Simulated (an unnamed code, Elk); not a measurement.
Files that Elk wrote for TiB, in atomic units. Method: Elk 11.2.3 with local patches, DFT, PBE, all-electron APW+lo, Dirac cores, scalar-relativistic bands.

```
CELL_PARAMETERS angstrom
0.00000 2.10100 2.10100
2.10100 0.00000 2.10100
2.10100 2.10100 0.00000
ATOMIC_POSITIONS crystal
Ti 0.75000 0.75000 0.75000
B 0.00000 0.00000 0.00000
```

The cell is a database entry far from equilibrium at this level of theory, probably a faulty or high-pressure entry; it serves as a test geometry alone. It is an old determination, and later ones may differ.

Sampling and basis: a Γ-centred 12×12×12 k mesh, Fermi–Dirac smearing of 0.0816 eV, R·Kmax = 8 on the mean sphere radius, lmax = 10, no spin polarisation; the unnamed code's LAPW agrees with Elk's plain run of this crystal in finding no gap (where the two part, Elk's levels and gaps are left out).

Spin polarisation is left out, and whether a magnetic state lies lower isn't shown here.

LINENGY.OUT

```
Species : 1 (Ti), atom : 1
 APW functions :
  l = 0, energy derivative = 0 :   0.1500000000    
  l = 1, energy derivative = 0 :   0.1500000000    
  l = 2, energy derivative = 0 :   0.1500000000    
  l = 3, energy derivative = 0 :   0.1500000000    
  l = 4, energy derivative = 0 :   0.1500000000    
  l = 5, energy derivative = 0 :   0.1500000000    
  l = 6, energy derivative = 0 :   0.1500000000    
  l = 7, energy derivative = 0 :   0.1500000000    
  l = 8, energy derivative = 0 :   0.1500000000    
  l = 9, energy derivative = 0 :   0.1500000000    
  l = 10, energy derivative = 0 :   0.1500000000    
 local-orbital functions :
  l.o. = 1, l = 0, energy derivative = 0 :   0.1500000000    
  l.o. = 1, l = 0, energy derivative = 1 :   0.1500000000    
  l.o. = 2, l = 1, energy derivative = 0 :   0.1500000000    
  l.o. = 2, l = 1, energy derivative = 1 :   0.1500000000    
  l.o. = 3, l = 2, energy derivative = 0 :   0.1500000000    
  l.o. = 3, l = 2, energy derivative = 1 :   0.1500000000    
  l.o. = 4, l = 0, energy derivative = 0 :   0.1500000000    
  l.o. = 4, l = 0, energy derivative = 0 :   -1.518698759    
  l.o. = 5, l = 1, energy derivative = 0 :   0.1500000000    
  l.o. = 5, l = 1, energy derivative = 0 :  -0.6095823386    
  l.o. = 6, l = 2, energy derivative = 0 :   0.1500000000    
  l.o. = 6, l = 2, energy derivative = 1 :   0.1500000000    
  l.o. = 6, l = 2, energy derivative = 2 :   0.1500000000    
Species : 2 (B), atom : 1
 APW functions :
  l = 0, energy derivative = 0 :   0.1500000000    
  l = 1, energy derivative = 0 :   0.1500000000    
  l = 2, energy derivative = 0 :   0.1500000000    
  l = 3, energy derivative = 0 :   0.1500000000    
  l = 4, energy derivative = 0 :   0.1500000000    
  l = 5, energy derivative = 0 :   0.1500000000    
  l = 6, energy derivative = 0 :   0.1500000000    
  l = 7, energy derivative = 0 :   0.1500000000    
  l = 8, energy derivative = 0 :   0.1500000000    
  l = 9, energy derivative = 0 :   0.1500000000    
  l = 10, energy derivative = 0 :   0.1500000000    
 local-orbital functions :
  l.o. = 1, l = 0, energy derivative = 0 :   0.1500000000    
  l.o. = 1, l = 0, energy derivative = 1 :   0.1500000000    
  l.o. = 2, l = 1, energy derivative = 0 :   0.1500000000    
  l.o. = 2, l = 1, energy derivative = 1 :   0.1500000000    
  l.o. = 3, l = 1, energy derivative = 0 :   0.1500000000    
  l.o. = 3, l = 1, energy derivative = 1 :   0.1500000000    
  l.o. = 3, l = 1, energy derivative = 2 :   0.1500000000
```

EVALCORE.OUT

```
Species :    1 (Ti), atom :    1
 n =  1, l =  0, k =  1 :   -178.1275203    
 n =  2, l =  0, k =  1 :   -18.95740409    
 n =  2, l =  1, k =  1 :   -15.69302256    
 n =  2, l =  1, k =  2 :   -15.48090023    
Species :    2 (B), atom :    1
 n =  1, l =  0, k =  1 :   -5.829637780
```

(1) The reference level, the Fermi level, lies at 0.45496 Ha. How far below it, in eV, is the 2p3/2 level of the first atom?

Answers

(1) 433.64 eV.

Wall times with 2 atoms in the input: unnamed code, 17 s on one thread (processor not recorded). Some hosts were shared, and the unnamed code was a development build.
